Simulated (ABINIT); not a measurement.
# InAs (P6_3mc) in ABINIT: further runs, part 2 of 2

ABINIT 10.8.3 (patched build).

## 3. Single point, LDA

run.abi

```
pp_dirpath "./"
pseudos "In.upf, As.upf"

acell 8.1473646477 8.1473646478 13.3958633024
rprim
     1.0000000000     0.0000000000     0.0000000000
    -0.5000000000     0.8660254038     0.0000000000
     0.0000000000     0.0000000000     1.0000000000
ntypat 2
znucl 49 33
natom 4
typat 1 1 2 2
xred
     0.3333333333     0.6666666667     0.0005881400
     0.6666666667     0.3333333333     0.5005881400
     0.3333333333     0.6666666667     0.3749118600
     0.6666666667     0.3333333333     0.8749118600

ecut 925.187132 eV

kptopt 1
ngkpt 5 5 3
nshiftk 1
shiftk 0.0 0.0 0.0

ixc 7

nband 34
occopt 3
tsmear 0.05 eV

nstep 100
tolvrs 1.0e-10

iomode 3
prtwf 0
prtden 0
prteig 0
prtebands 0
enunit 2
prtvol 2
```

Potentials or basis: PseudoDojo NC SR LDA v0.4.1 standard.

Command:

```bash
$ abinit run.abi > log 2>&1
```

run.abo:

```text
.Version 10.8.3 of ABINIT
 Symmetries : space group P6_3 m c (#186); Bravais hP (primitive hexag.)
================================================================================
 Values of the parameters that define the memory need of the present run
     intxc =       0    ionmov =       0      iscf =       7    lmnmax =       6
     lnmax =       6     mgfft =      72  mpssoang =       3    mqgrid =    3517
     natom =       4  nloc_mem =       1    nspden =       1   nspinor =       1
    nsppol =       1      nsym =      12    n1xccc =    2501    ntypat =       2
    occopt =       3   xclevel =       1
       mpw =        7299          nfft =      145800          nkpt =          10
================================================================================
================================================================================

--------------------------------------------------------------------------------
------------- Echo of variables that govern the present computation ------------
[... 472 lines left out ...]
            acell      8.1473646477E+00  8.1473646478E+00  1.3395863302E+01 Bohr
           etotal     -3.4445722588E+02
            fcart     -7.9318268115E-28 -5.6207090339E-39  2.5856152389E-04
                       2.6439422705E-28  1.8735696780E-39  2.5856152389E-04
                      -2.6439422705E-28 -3.0529615631E-28 -2.5856152389E-04
                       7.9318268115E-28  3.0529615632E-28 -2.5856152389E-04
            rprim      1.0000000000E+00  0.0000000000E+00  0.0000000000E+00
                      -5.0000000000E-01  8.6602540380E-01  0.0000000000E+00
                       0.0000000000E+00  0.0000000000E+00  1.0000000000E+00
           strten      3.5348788700E-04  3.5348788637E-04  3.5965806565E-04
                       0.0000000000E+00  0.0000000000E+00  7.3830745340E-14
           xangst     -1.7640030922E-11  2.4891877760E+00  4.1691983482E-03
                       2.1556998488E+00  1.2445938880E+00  3.5485619859E+00
                      -1.7640030922E-11  2.4891877760E+00  2.6576697851E+00
                       2.1556998488E+00  1.2445938880E+00  6.2020625727E+00
             xred      3.3333333333E-01  6.6666666667E-01  5.8814000000E-04
                       6.6666666667E-01  3.3333333333E-01  5.0058814000E-01
                       3.3333333333E-01  6.6666666667E-01  3.7491186000E-01
                       6.6666666667E-01  3.3333333333E-01  8.7491186000E-01
 Calculation completed.
```

Results:

| Item | Value |
| --- | --- |
| Free energy | -9373.1586 eV |
| Largest force | 0.013 eV/Å |
| Band gap on the k mesh | none (metal or under the smearing width) |
| Valence electrons inside the program's atomic spheres | In 9.91; As 12.37 |

Forces in eV/Å, atoms in the order of the input:
```
In   0.000  0.000  0.013
In   0.000  0.000  0.013
As   0.000  0.000 -0.013
As   0.000  0.000 -0.013
```

Levels at points of the mesh, in eV from the Fermi level:
```
           k point  band 25  band 26  band 27  band 28  band 29  band 30  band 31  band 32
(0.00, 0.00, 0.00)    -1.03    -0.60    -0.12    -0.01    -0.01     0.49     3.65     3.65
```

Caveat: the cutoff is too short for stress, so the log's stress isn't used; this crystal is a semiconductor, whose small gap the functional closes, so the metal is an error of the method.

## 4. Relaxation of cell and atoms, LDA

run.abi

```
pp_dirpath "./"
pseudos "In.upf, As.upf"

acell 3*1.0 Angstrom
rprim
     4.3113997005     0.0000000000     0.0000000000
    -2.1556998503     3.7337816665     0.0000000000
     0.0000000000     0.0000000000     7.0887855800
ntypat 2
znucl 49 33
natom 4
typat 1 1 2 2
chkprim 0
chksymtnons 0
tolsym 1.0e-6
xred
            1/3            2/3   0.0005881400
            2/3            1/3   0.5005881400
            1/3            2/3   0.3749118600
            2/3            1/3   0.8749118600

ecut 40.0
ecutsm 0.5

kptopt 1
ngkpt 5 5 3
nshiftk 1
shiftk 0.0 0.0 0.0

ixc 7

nband 34
occopt 3
tsmear 0.00183747

nstep 80
tolvrs 1.0e-12

iomode 3
prteig 0
prtebands 0
prtwf 0
prtden 0

ionmov 2
optcell 2
ntime 50
tolmxf 2.0e-5
dilatmx 1.08
```

Command:

```bash
$ abinit run.abi > log 2>&1
```

The run converged. Its results:

| Property | Result |
| --- | --- |
| Free energy | -9373.6021 eV |
| Relaxed volume | 27.38 Å³/atom |
| Relaxed cell | a = 4.254 Å, b = 4.254 Å, c = 6.988 Å, α = 90.00°, β = 90.00°, γ = 120.00° |
| Space group after relaxing (to 0.05 Å) | P6_3mc (No. 186) |
| Energy gained by relaxing | 8.4 meV/atom |
| Ionic steps | 10 |
| Pressure after relaxing | 0.0 GPa |
| Band gap on the k mesh | none (metal or under the smearing width) |

The path:
```
step  energy change (eV)  largest force (eV/Å)  pressure (GPa)  volume (Å³)
   1              0.0000                0.0133           -2.24       114.11
   2             -0.0101                0.0116           -1.90       113.34
   3             -0.0333                0.0009            0.18       109.18
   4             -0.0335                0.0006            0.00       109.52
   5             -0.0335                0.0007            0.00       109.52
   6             -0.0335                0.0011            0.00       109.51
   7             -0.0335                0.0015            0.01       109.50
   8             -0.0335                0.0016            0.00       109.51
   9             -0.0335                0.0012            0.00       109.51
  10             -0.0335                0.0007            0.00       109.52
```

Final structure:
```xyz
4
Lattice="4.2539 0.0000 0.0000 -2.1269 3.6839 0.0000 0.0000 0.0000 6.9884" Properties=species:S:1:pos:R:3 pbc="T T T"
In    0.0000    2.4560    0.0052
In    2.1269    1.2280    3.4994
As    0.0000    2.4560    2.6190
As    2.1269    1.2280    6.1132
```

Caveat: this crystal is a semiconductor, whose small gap the functional closes, so the metal is an error of the method.

## 5. The runs side by side

| task | level | potentials or basis | cell | cutoff (eV) | cell freedom (optcell) | optimiser (ionmov) | cutoff smearing ecutsm (Ha) | force stop (Ha/bohr) | gap on the mesh (eV) | largest force (eV/Å) |
| --- | --- | --- | --- | --- | --- | --- | --- | --- | --- | --- |
| single point | PBE | PseudoDojo NC SR PBE v0.4.1 standard | as given | 1034 | - | - | - | - | none | 0.02 |
| single point | LDA | PseudoDojo NC SR LDA v0.4.1 standard | as given | 925 | - | - | - | - | none | 0.01 |
| relaxation of cell and atoms | LDA | PseudoDojo NC SR LDA v0.4.1 standard | relaxed | 1088 | 2 | 2 | 0.5 | 2e-05 | none | - |

Alike in all rows: no spin polarisation; k mesh 5 × 5 × 3; smearing fermi-dirac 0.05 eV.

Caveats: this crystal is a semiconductor, whose small gap the functional closes, so the metal is an error of the method.

Absolute energies hang on the potentials; compare differences alone.
